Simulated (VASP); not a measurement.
# Dy: kinetic-energy density

Dy, P6_3/mmc (no. 194), 2 atoms in the cell. PBE; PAW potentials Dy (PBE set).

## Input

INCAR:
```
PREC = Accurate ; ENCUT = 520
EDIFF = 1E-7 ; ISMEAR = 1
SIGMA = 0.1 ; LREAL = False
LASPH = True ; ALGO = Normal
NELM = 100 ; ISIF = 2
LWAVE = False ; LCHARG = True
ISPIN = 2 ; MAGMOM = 5 5
LORBIT = 11 ; LMAXMIX = 6
LTAU = True
```

KPOINTS:
```
k-points
0
Gamma
  7 7 4
```

POSCAR:
```
Dy
1.0
    3.5903000000      0.0000000000      0.0000000000
   -1.7951500000      3.1092910072      0.0000000000
    0.0000000000      0.0000000000      5.6475000000
Dy
2
Direct
    0.6666666667      0.3333333333      0.7500000000
    0.3333333333      0.6666666667      0.2500000000
```

Commands:
```
cat potpaw_PBE.64/Dy/POTCAR > POTCAR
mpirun -np 1 vasp_std > vasp.out
```

## Result

- Kinetic energy of the pseudo orbitals (eV): 455.49

VASP 6.6.1 took 263 s on 1 core (Intel Xeon Platinum 8488C (Sapphire Rapids)), a shared host.
